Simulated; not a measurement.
Crystal: MgNi3C.

```
Ni Mg C
1.0
     3.80890    0.00000    0.00000
     0.00000    3.80890    0.00000
     0.00000    0.00000    3.80890
Ni Mg C
3 1 1
Direct
  0.50000 0.50000 0.00000
  0.50000 0.00000 0.50000
  0.00000 0.50000 0.50000
  0.00000 0.00000 0.00000
  0.50000 0.50000 0.50000
```

Base run:

- Program: an electronic-structure code
- Functional: PBE
- Potentials or basis: built-in PAW
- Cutoff: 420 eV (not typed: the program's choice for these potentials)
- k mesh: 7 × 7 × 7
- Occupations: gaussian, width 0.012 eV
- Spin: collinear spin, ferromagnetic start
- Starting moments: [1.0, 1.0, 1.0, 0.0, 0.0] μB

Its results: band gap on the k mesh none (metal or under the smearing width); pressure 1.3 GPa; net moment 0.00 μB per cell.

Problem. The run is repeated on the same cell with these changes: functional from PBE to BLYP; occupations from gaussian, width 0.012 eV to fermi-dirac, width 0.05 eV. What comes out?

Solution. Band gap on the k mesh none (metal or under the smearing width); pressure 7.9 GPa; net moment 0.00 μB per cell.

Caveats: the starting moments weren't kept; the PAW data sets come from PBE, with cores solved anew for the run's functional, which leaves a small shift of forces and pressure (some runs).

Wall time of the runs with 5 atoms in the input: PBE single point, 2.9 s; BLYP band structure, 5.5 s. They ran on 2 threads of AMD EPYC 9R45 (Zen 5). The times give a sense of scale, and aren't a controlled comparison. The hosts were shared, and the program was a development build.
